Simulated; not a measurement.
## LiHF2 under changes of volume

One of the cells (8.138 Å³/atom); the others are scaled copies at fixed shape and fractional positions:

```
CELL_PARAMETERS angstrom
1.46698 0.84696 4.36669
-1.46698 0.84696 4.36669
0.00000 -1.69393 4.36669
ATOMIC_POSITIONS crystal
F 0.58670 0.58670 0.58670
F 0.41330 0.41330 0.41330
Li 0.00000 0.00000 0.00000
H 0.50000 0.50000 0.50000
```

The cell comes from a database or a generator and needn't be the stable form of this composition.

- Program: an electronic-structure code
- Functional: PBE
- Potentials or basis: built-in PAW
- Cutoff: 420 eV (not typed: the program's choice for these potentials)
- k mesh: 11 × 11 × 11
- Occupations: fermi-dirac, width 0.05 eV
- Spin: no spin polarisation

```csv
volume (Å³/atom),energy over the lowest point (meV/atom),pressure (GPa),gap on the mesh (eV),largest force (eV/Å)
7.650,?,?,?,?
7.813,20.31,8.6,8.70,0.354
7.976,12.63,6.5,8.58,0.199
8.138,6.96,4.7,8.46,0.053
8.301,3.04,3.0,8.34,0.084
8.464,0.76,1.5,8.23,0.213
8.627,0.00,0.1,8.12,0.335
```

Task: What does the run at 7.650 Å³/atom give?

Result: Energy over the lowest point 30.14 meV/atom; pressure 10.8 GPa; gap on the mesh 8.83 eV; largest force 0.520 eV/Å.

Worked out: A Birch-Murnaghan fit of order 3 (a polynomial in V^(-2/3)) to the other rows has its minimum at 8.63 Å³/atom, just outside them, with B0 = V·E''(V) = 72 GPa and B' = 3.7 at fixed shape and positions, which overstates the stiffness. It gives 30.14 meV/atom at 7.650 Å³/atom, against the run's 30.14, and -dE/dV = 10.8 GPa, against 10.8. A straight line through the other rows of the gap, of slope -5.87 eV per unit of ln V, extrapolates to 8.82 eV, against the run's 8.83.

Energies are extrapolated to zero smearing.

Caveats: odd divisions of the mesh miss points on the zone boundary, where band edges often lie, so the gap on the mesh can be too wide.

A mesh can miss the band edges.

Time and hardware: 7 timed runs behind this (PBE single point; inputs of 4 atoms) needed 1.4 to 2.4 s of wall time each (median 1.6 s), on 2 threads of Arm Neoverse V2. Launch command: `dft run input.yaml --threads 2 --pin off --max-ram 5120MiB --backend cpu --events-out ev --progress --plain --runs-dir out`. The hosts were shared with other jobs. The program was a development build.
